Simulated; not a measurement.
A run of the program:

The input input.yaml:

```yaml
crystal:
  lattice:
    - [-1.681, 1.681, 6.4915]
    - [1.681, -1.681, 6.4915]
    - [1.681, 1.681, -6.4915]
  atoms:
    - { symbol: Bi, position: [0.637, 0.637, 0.0] }
    - { symbol: Bi, position: [0.363, 0.363, 0.0] }
    - { symbol: Pd, position: [0.0, 0.0, 0.0] }
hamiltonian:
  xc: rpbe
  pseudopotentials: { kind: paw }
kpoints:
  mp_grid: { grid: [11, 11, 11] }
  band_path:
    path:
      - [[0.0, 0.0, 0.0], [0.0, 0.0, 0.5], [-0.0335285914, 0.0335285914, 0.5], [-0.2667642957, 0.2667642957, 0.2667642957], [0.0, 0.0, 0.0], [0.5, 0.5, -0.5], [0.2667642957, 0.7332357043, -0.2667642957], [0.0, 0.5, 0.0], [0.25, 0.25, 0.25], [0.5, 0.5, -0.0335285914], [0.5, 0.5, -0.5]]
      - [[0.0, 0.0, 0.5], [0.25, 0.25, 0.25]]
    npoints: 14
scf:
  occupations: { method: fermi_dirac, width: 0.05 }
  n_extra_bands: 7
output:
  forces: true
  stress: true
  eigenvalues: true
  fatbands: false
```

Potentials or basis: built-in PAW.

Command:

```sh
$ dft run input.yaml --threads 2 --pin off --max-ram 5120MiB --backend cpu --events-out ev --progress --plain --runs-dir out
```

Hardware: 2 threads of Arm Neoverse V1, on a shared host.

Q: How long does it take, and how much memory?

A: It took 12 s on 2 threads of Arm Neoverse V1, with other jobs on the host, peak memory 0.48 GiB. Counts: scf iterations 7, plane waves 1425, k points 126, bands 31.
